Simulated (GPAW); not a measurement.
Input of a GPAW 26.7.0 run:

run.py

```python
from ase.dft.bandgap import bandgap
from ase.io import read, write
from ase.units import GPa
from gpaw import GPAW, PW, setup_paths

setup_paths.insert(0, '.')

atoms = read('POSCAR')

calc = GPAW(mode=PW(600),
            xc='LDA',
            kpts={'size': (6, 6, 3), 'gamma': True},
            occupations={'name': 'fermi-dirac', 'width': 0.05},
            nbands=24,
            convergence={'density': 1e-05, 'energy': 1e-05},
            maxiter=150,
            txt='gpaw.txt')
atoms.calc = calc
energy = atoms.get_potential_energy()
forces = atoms.get_forces()
stress = atoms.get_stress()
calc.write('gs.gpw')
write('result.traj', atoms)
print(f'Energy: {energy:.6f} eV')
print('Forces (eV/A):')
print(forces.round(4))
print('Stress (GPa):', (stress / GPa).round(3))
print('Fermi level:', round(calc.get_fermi_level(), 4), 'eV')
print(f'Gap: {bandgap(calc)[0]:.4f} eV, direct: {bandgap(calc, direct=True)[0]:.4f} eV')

path = atoms.cell.bandpath('GMKGALHA,LM,KH', npoints=80, eps=1e-4)
bs_calc = calc.fixed_density(kpts=path, symmetry='off', nbands=38,
                             convergence={'bands': 'CBM+6.0', 'eigenstates': 1e-6}, txt='bands.txt')
bs = bs_calc.band_structure()
bs.write('bs.json')
print(f'Gap on the path: {bandgap(bs_calc)[0]:.4f} eV')
```

File POSCAR:

```
HfS2
1.0
    3.6396641800      0.0000000000      0.0000000000
   -1.8198320900      3.1520416411      0.0000000000
    0.0000000000      0.0000000000      6.0555624700
Hf S
1 2
Direct
    0.0000000000      0.0000000000      0.0000000000
    0.3333333333      0.6666666667      0.2360479500
    0.6666666667      0.3333333333      0.7639520500
```

Potentials or basis: PAW data sets generated in the run's folder for this functional, pw.

Launch:

```sh
$ gpaw-setup -f LDA Hf S
$ OMP_NUM_THREADS=1 python run.py
```

**Question.** Estimate the band gap along the path.

**Answer.** 1.03 eV, indirect (least direct gap 1.83 eV).

**Question.** Predict the largest force.

**Answer.** 0.214 eV/Å.

**Question.** Estimate the pressure.

**Answer.** -3.9 GPa.

Forces in eV/Å, atoms in the order of the input:
```
Hf   0.000  0.000  0.000
S    0.000  0.000 -0.214
S    0.000  0.000  0.214
```

Caveat: spin-orbit coupling is left out, which moves the levels of the heavy elements; the mesh misses the band edges, which the band path finds closer together.

**What was measured.**

“Stress-Tuned Optical Transitions in Layered 1T-MX2 (M=Hf, Zr, Sn; X=S, Se) Crystals”, 2022, pmc:9565717 quotes, for a bulk crystal of HfS2: band gap 1.96 eV (indirect).

A measured gap of HfS2 is 1.96 eV (indirect; quoted in “Stress-Tuned Optical Transitions in Layered 1T-MX2 (M=Hf, Zr, Sn; X=S, Se) Crystals”, 2022, pmc:9565717); the calculated 1.03 eV misses it by -0.93 eV. Spin-orbit coupling on Hf is left out. The value is that of LDA, without temperature or zero-point motion. Semilocal functionals fall short of measured gaps as a rule. The cell is a database's relaxed one, not the measured one, which moves gaps too.

Timing: the LDA band structure behind this (3 atoms in its input) took 66 s (wall time) on one thread of Intel Xeon Platinum 8488C (Sapphire Rapids). The host was shared with other jobs.
